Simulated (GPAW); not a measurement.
Crystal: As.

```xyz
2
Lattice="1.8808 1.0859 3.5141 -1.8808 1.0859 3.5141 0.0000 -2.1718 3.5141" Properties=species:S:1:pos:R:3 pbc="T T T"
As    0.0000    0.0000    2.3825
As    0.0000    0.0000    8.1597
```

* Program: GPAW 26.7.0
* Task: relaxation of cell and atoms
* Functional: PBEsol
* Dispersion: D3
* Potentials or basis: PAW data sets generated in the run's folder for this functional
* Cutoff: 600 eV
* Basis: pw
* k mesh: 6 × 6 × 6
* Occupations: fermi-dirac, width 0.05 eV
* Spin: no spin polarisation

At the start: pressure -0.8 GPa; volume 21.53 Å³/atom.

Q: Where does the relaxation end?

A: Over 21 steps the energy falls by 12.9 meV/atom and the volume is 20.66 Å³/atom (-4.0 %); space group R-3m (No. 166, to 0.05 Å).

The path:
| step | energy change (eV) | largest force (eV/Å) | pressure (GPa) | volume (Å³) |
| --- | --- | --- | --- | --- |
| 1 | 0.0000 | 0.3011 | -0.79 | 43.06 |
| 2 | -0.0024 | 0.2593 | -0.84 | 42.99 |
| 3 | -0.0065 | 0.1861 | -0.89 | 42.85 |
| 4 | -0.0110 | 0.1000 | -0.90 | 42.63 |
| 5 | -0.0154 | 0.0254 | -0.79 | 42.32 |
| 6 | -0.0192 | 0.0188 | -0.55 | 41.94 |
| 7 | -0.0221 | 0.0333 | -0.16 | 41.53 |
| 8 | -0.0238 | 0.0320 | 0.31 | 41.13 |
| 9 | -0.0241 | 0.0333 | 0.71 | 40.81 |
| 10 | -0.0242 | 0.0347 | 0.68 | 40.82 |
| 11 | -0.0244 | 0.0370 | 0.61 | 40.86 |
| 12 | -0.0246 | 0.0400 | 0.53 | 40.90 |
| 13 | -0.0249 | 0.0428 | 0.42 | 40.96 |
| 14 | -0.0252 | 0.0447 | 0.30 | 41.03 |
| 15 | -0.0254 | 0.0444 | 0.17 | 41.11 |
| 16 | -0.0256 | 0.0409 | 0.05 | 41.18 |
| 17 | -0.0257 | 0.0322 | -0.07 | 41.26 |
| 18 | -0.0258 | 0.0167 | -0.15 | 41.33 |
| 19 | -0.0258 | 0.0163 | -0.15 | 41.33 |
| 20 | -0.0258 | 0.0154 | -0.14 | 41.33 |
| 21 | -0.0258 | 0.0140 | -0.13 | 41.32 |

Final structure:
```cif
data_structure
_symmetry_space_group_name_H-M 'P 1'
_symmetry_Int_Tables_number 1
_cell_length_a 3.9938
_cell_length_b 3.9938
_cell_length_c 3.9938
_cell_angle_alpha 56.426
_cell_angle_beta 56.426
_cell_angle_gamma 56.426
_cell_volume 41.32
loop_
_atom_site_label
_atom_site_type_symbol
_atom_site_fract_x
_atom_site_fract_y
_atom_site_fract_z
_atom_site_occupancy
As1 As 0.22990 0.22990 0.22990 1
As2 As 0.77010 0.77010 0.77010 1
```

Caveat: the real-space grid changes only in steps as the cell moves; pairwise dispersion overbinds metals, which lowers pressure and volume.

Timing: a run of the PBEsol+D3 cell relaxation behind this (2 atoms in its input) took 2.9 min of wall time on one thread of Arm Neoverse V1. The host was shared, so the time is rough.
